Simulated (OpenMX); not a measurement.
## BaO under changes of volume

One of the cells (20.797 Å³/atom); the others are scaled copies at fixed shape and fractional positions:

```
CELL_PARAMETERS angstrom
0.00000 2.75000 2.75000
2.75000 0.00000 2.75000
2.75000 2.75000 0.00000
ATOMIC_POSITIONS crystal
Ba 0.00000 0.00000 0.00000
O 0.50000 0.50000 0.50000
```

```yaml
Program: OpenMX 3.8.5
Functional: LDA
Potentials_or_basis: OpenMX 2013 LDA set, Ba10.0-s3p2d2, O6.0-s2p2d1, fixed grid of 40 × 40 × 40 points
k_mesh: 9 × 9 × 9
Occupations: fermi-dirac, width 0.05 eV
Spin: no spin polarisation
```

| volume (Å³/atom) | energy over the lowest point (meV/atom) | gap on the mesh (eV) |
| --- | --- | --- |
| 19.549 | 20.07 | 1.24 |
| 19.965 | 7.76 | 1.34 |
| 20.381 | ? | ? |
| 20.797 | 0.00 | 1.52 |
| 21.213 | 3.20 | 1.60 |
| 21.629 | 9.88 | 1.68 |
| 22.045 | 19.71 | 1.71 |

Q: What does the run at 20.381 Å³/atom give?

A: Energy over the lowest point 1.26 meV/atom; gap on the mesh 1.44 eV.

Worked out: A Birch-Murnaghan fit of order 3 (a polynomial in V^(-2/3)) to the other rows has its minimum at 20.70 Å³/atom with B0 = V·E''(V) = 86 GPa and B' = 7.1. It gives 1.34 meV/atom at 20.381 Å³/atom, against the run's 1.26. A parabola through the other rows of the gap, of slope 4.44 eV per unit of ln V there, gives 1.44 eV, against the run's 1.44.

Energies are extrapolated to zero smearing.

Caveats: spin-orbit coupling is left out, which moves the levels of the heavy elements; an odd mesh through Γ misses points on the zone boundary, where band edges often lie; the basis of atomic orbitals isn't converged, which shifts pressures, moduli and gaps.

Run times: 7 timed runs behind this (LDA single point; inputs of 2 atoms) took 4.7 to 5.1 min of wall time each (median 4.9 min), on one thread of Intel Xeon Platinum 8488C (Sapphire Rapids). Launch command: `openmx BaO.dat -nt 1 > BaO.std`. The hosts were shared with other jobs, which can slow a run.
